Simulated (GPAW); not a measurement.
SnS2 (Berndtite-2T):

```
Sn S
1.0
     3.63900    0.00000    0.00000
    -1.81950    3.15147    0.00000
     0.00000    0.00000    5.86800
Sn S
1 2
Cartesian
  0.0000 0.0000 0.0000
  1.8195 1.0505 4.4010
  0.0000 2.1010 1.4670
```

Program: GPAW 26.7.0. Alike in all runs: cell as given.

**Question.** Order these runs on this cell by their band gap on the k mesh, lowest first.
A. level TB-mBJ; potentials or basis GPAW PAW data sets for LDA (gpaw-data 1.2.1), pw; spin off; k mesh 6 × 6 × 3; cutoff (eV) 600; smearing fermi-dirac 0.05 eV
B. level mBEEF; potentials or basis GPAW PAW data sets (gpaw-data 1.2.1), pw; spin SOC, no magnetisation; k mesh 6 × 6 × 3; cutoff (eV) 600; smearing fermi-dirac 0.05 eV; band path GMKGALHA,LM,KH; band points 80; spin axis theta (degrees) 90; spin axis phi (degrees) 45
C. level LDA; potentials or basis the program's PAW data sets (release 1.2.1) made for this functional, pw; spin off; k mesh 7 × 7 × 4; cutoff (eV) 450; smearing fermi-dirac 0.001 eV; response ecut 80 eV

**Answer.** C (1.28 eV), B (1.88 eV), A (2.17 eV).

Caveats: spin-orbit coupling is left out, which moves the levels of the heavy elements (some runs); an odd mesh through Γ misses points on the zone boundary, where band edges often lie (some runs); spin-orbit coupling was added after a scalar SCF, so levels and gaps hold it while energy, forces, pressure and moments don't (some runs); this program's spin-orbit splittings come out too wide for heavy elements (some runs); the long-wavelength limit can be off by a per cent or two (some runs); a model potential gives levels but no total energy (some runs).

A k mesh can miss the band edges, odd and even meshes differently.

Time and hardware: 3 timed runs behind this (inputs of 3 atoms) took 60 s to 10 min of wall time each, on one thread of various Arm Neoverse and Intel Xeon processors. For example: TB-mBJ single point, 60 s; mBEEF band structure, 2.8 min. The times give a sense of scale, and aren't a controlled comparison. The hosts were shared, so the times are rough.
